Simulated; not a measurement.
# LiC (Immm), an elastic constant from a strain scan

These are results of DFT PBEsol, scalar-relativistic, plane waves, PAW, not measurements. Cutoff 420 eV, Γ-centred 8×8×8 k-points, Gaussian smearing of 0.05 eV. No spin polarisation. Energies are free energies at this smearing, counted from the undisturbed cell; pressure is positive in compression.

The undisturbed cell (relaxed at this level; it needn't be the usual structure):

```
Li C
1.0
    -1.78655    2.40274    2.65248
     1.78655   -2.40274    2.65248
     1.78655    2.40274   -2.65248
Li C
2 2
Direct
  0.73854 0.23854 0.50000
  0.26146 0.76146 0.50000
  0.13078 0.00000 0.13078
  0.86922 0.00000 0.86922
```

The cell is strained by ε times the Voigt pattern (0, 0, 0, 0, 0, 1) (xx, yy, zz, yz, xz, xy; engineering shear) with fractional coordinates fixed. The cell holds 4 atoms in V0 = 45.54 Å³. The stress column is τ = (1/V0) dE/dε, got from the stress tensor σ (compression positive) at each point as −det(1 + εP) σ : P(1 + εP)⁻¹, with P the pattern as a tensor.

| ε | ΔE (meV/atom) | τ (GPa) |
| --- | --- | --- |
| -0.1312 | 10.770 | -2.359 |
| -0.1125 | 7.880 | -2.001 |
| -0.0937 | 5.435 | -1.651 |
| -0.0750 | 3.466 | -1.311 |
| -0.0562 | 1.940 | -0.976 |
| -0.0375 | 0.866 | -0.649 |
| -0.0187 | 0.213 | -0.323 |
| 0.0000 | 0.000 | 0.000 |
| 0.0187 | 0.213 | 0.323 |
| 0.0375 | 0.866 | 0.649 |
| 0.0562 | 1.940 | 0.976 |
| 0.0750 | 3.466 | 1.311 |
| 0.0937 | 5.435 | 1.651 |
| 0.1125 | 7.880 | 2.001 |
| 0.1312 | 10.770 | 2.359 |
| 0.1500 | ? | ? |

Q: Which combination of elastic constants does this scan measure, and how large is it?

A: For small ε, τ = τ0 + Kε with K = pᵀCp, which for this pattern is C66 in the Cartesian frame shown. The parabola through τ at ε = -0.0187, 0 and 0.0187 has slope K = 17.2 GPa at zero. The energies per cell, E = NΔE, of the same two points give K = 2[E(ε₊)/ε₊ − E(ε₋)/ε₋]/[(ε₊ − ε₋)V0] = 17.2 GPa, in agreement. These are clamped-ion values.

Q: Predict the withheld row at ε = 0.1500 from the harmonic law, and compare.

A: ΔE = V0(τ0 ε + Kε²/2)/N = 13.790 meV/atom and τ = 2.59 GPa. The calculation gives 14.167 meV/atom and 2.73 GPa, a miss of 2.7 % of the harmonic energy, so the harmonic law still holds here.

Forces appear on the atoms along this scan, and letting them relax would lower the energy and soften the response.

Cost: 9 runs of about 0.61 core-minutes in all, on Arm Neoverse V1 (shared hosts).